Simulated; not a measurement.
Run this with the Python package of the program (0.2.0) and show what comes out.

Script `bands.py`:
```python
from collections import Counter
import json

import dft as az
import matplotlib.pyplot as plt
import numpy as np


def main() -> None:
    crystal = (
        az.Lattice.of([4.91636, 0.0, 0.0], [-2.45818, 4.25769265, 0.0], [0.0, 0.0, 5.4084])
        .atom('Si', [0.46973, 0.0, 2 / 3])
        .atom('Si', [0.0, 0.46973, 1 / 3])
        .atom('Si', [0.53027, 0.53027, 0.0])
        .atom('O', [0.41354, 0.26758, 0.78558])
        .atom('O', [0.73242, 0.14596, 0.45224667])
        .atom('O', [0.85404, 0.58646, 0.11891333])
        .atom('O', [0.26758, 0.41354, 0.21442])
        .atom('O', [0.14596, 0.73242, 0.54775333])
        .atom('O', [0.58646, 0.85404, 0.88108667])
    )

    path = [
        ('G', (0.0, 0.0, 0.0)),
        ('M', (0.5, 0.0, 0.0)),
        ('K', (0.33333, 0.33333, 0.0)),
        ('G', (0.0, 0.0, 0.0)),
        ('A', (0.0, 0.0, 0.5)),
        ('L', (0.5, 0.0, 0.5)),
        ('H', (0.33333, 0.33333, 0.5)),
        ('A', (0.0, 0.0, 0.5)),
    ]
    job = (
        crystal.calculation()
        .kpoints(6, 6, 4)
        .occupations(az.OccupationsMethod.FIXED)
        .functional('PBE')
        .band_structure([point for _, point in path], intervals=8)
        .scf(extra_bands=8)
    )
    result = job.run(events_out='events.ndjson')
    report = result.report
    with open('events.ndjson') as stream:
        kinds = Counter(json.loads(line)['event'] for line in stream)
    print('events:', {kind: kinds[kind] for kind in ('scf_iter', 'scf_done', 'notice', 'finished')})

    n_atoms = len(report['lattice']['sites'])
    print('F =', round(report['free_energy_ev'], 4), 'eV for', n_atoms, 'atoms')
    print('E(sigma -> 0) =', round(report['energy_sigma0_ev'], 4), 'eV, TS =', round(report['entropy_ts_ev'], 5), 'eV')
    print('closed by', report['closed_by'], 'after', report['n_iterations'], 'iterations')

    bands = result.band_structure()
    fermi = bands.fermi_energy_ev
    print(f'zero of the bands: {fermi:.3f} eV, the Fermi level found on the SCF mesh')
    reciprocal = 2 * np.pi * np.linalg.inv(result.lattice.cell_ang).T
    steps = np.linalg.norm(np.diff(bands.kpoints_frac @ reciprocal, axis=0), axis=1)
    distance = np.concatenate([[0], np.cumsum(steps)])
    fig, ax = plt.subplots(figsize=(5, 4))
    for channel, colour in zip(bands.channels, ('C0', 'C3')):
        ax.plot(distance, channel.eigenvalues_ev - fermi, colour, lw=1)
    ax.set_xticks(distance[::8], [label for label, _ in path])
    ax.set(ylim=(-6, 6), ylabel='E - E_F (eV)', xlim=(0, distance[-1]))
    ax.grid(axis='x')
    fig.savefig('bands.png', dpi=100)
    first = bands.channels[0].eigenvalues_ev - fermi
    near = np.argsort(np.abs(first.mean(axis=0)))[:4]
    for band in sorted(near):
        print(f'band {band + 1}: {first[:, band].min():.3f} to {first[:, band].max():.3f} eV')


if __name__ == '__main__':
    main()
```

```console
$ python bands.py
DeckWarning: basis.ecutwfc = 420 eV, auto-derived from the records' recommended cutoffs: set by Si (normal level)
events: {'scf_iter': 6, 'scf_done': 1, 'notice': 2, 'finished': 1}
F = -5322.1256 eV for 9 atoms
E(sigma -> 0) = -5322.1256 eV, TS = 0.0 eV
closed by deck_thresholds after 6 iterations
zero of the bands: 2.534 eV, the Fermi level found on the SCF mesh
band 21: -1.224 to -0.856 eV
band 22: -0.869 to -0.216 eV
band 23: -0.629 to -0.127 eV
band 24: -0.584 to 0.000 eV
```
(Warnings from the package without file and line.)

What to keep in mind:
- Total energies depend on the potentials; only differences at equal settings carry meaning. A total without «per atom» is that of the cell as typed.
- Under fixed occupations the level called the Fermi level is the highest filled one on the SCF mesh; off the mesh a filled band can lie a little above it.
- The structure is a deposited one; some such entries were measured under pressure or heat, so a shift against it needn't be the functional's error alone.
- Levels are Kohn-Sham eigenvalues on this mesh.
- Run time: 14 s on 1 thread of Intel(R) Xeon(R) Processor @ 2.30GHz (shared host), peak memory 0.58 GiB.
